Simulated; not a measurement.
**SiO₂: moving Si off its site**

SiO₂, P4_2/mnm, a = 4.236 Å, c = 2.690 Å. This isn't the usual stable structure of the compound. The program: PBE, PAW, 420 eV, Γ-centred 6×6×8 mesh on 6 atoms, Gaussian smearing 0.05 eV; no spin polarisation.

```
Si O
1.0
     4.23612    0.00000    0.00000
     0.00000    4.23612    0.00000
     0.00000    0.00000    2.69048
Si O
2 4
Direct
  0.50000 0.50000 0.50000
  0.00000 0.00000 0.00000
  0.69302 0.69302 0.00000
  0.19302 0.80698 0.50000
  0.30698 0.30698 0.00000
  0.80698 0.19302 0.50000
```

Atom 1 (Si) moves by x along the unit vector (0.000, 0.000, 1.000), with its periodic images; all else is held. y is the free energy of the cell over the start, F the force along the path summed over the moved atoms. Symmetry makes y even in x.

```tsv
x (Å)	y (meV)	F (eV/Å)
-0.300	?	?
-0.100	107.9	2.18
0.000	0.0	0.00
0.050	26.8	-1.07
0.150	245.4	-3.33
0.200	442.6	-4.57
0.250	704.2	-5.91
```

**Question.** Fit y = c2 x² + c4 x⁴ to the energies of the other rows, give the force constant, and predict energy and force of the missing row.

**Answer.** Least squares on the rows shown. y = 10704 x² + 9018.8 x⁴. The force constant is 2 c2 = 21.4 eV/Å² (for all images moving together, not for a lone atom). The force −dy/dx at the missing row is 7.40 eV/Å (computed 7.38). At x = -0.300 the fit asked for gives 1036.4 meV. The run gave 1035.9 meV, so the fit is 0.5 meV too high, a small miss on the scale of the series.

Time and hardware: 7 of the runs behind this (PBE single point; inputs of 6 atoms) took 10 to 22 s of wall time each (median 17 s), on one thread of AMD EPYC 7571. Launch command: `dft run input.yaml --threads 1 --pin off --max-ram 2560MiB --backend cpu --events-out ev --progress --plain --runs-dir out`. The hosts were shared with other jobs. The program was a development build.
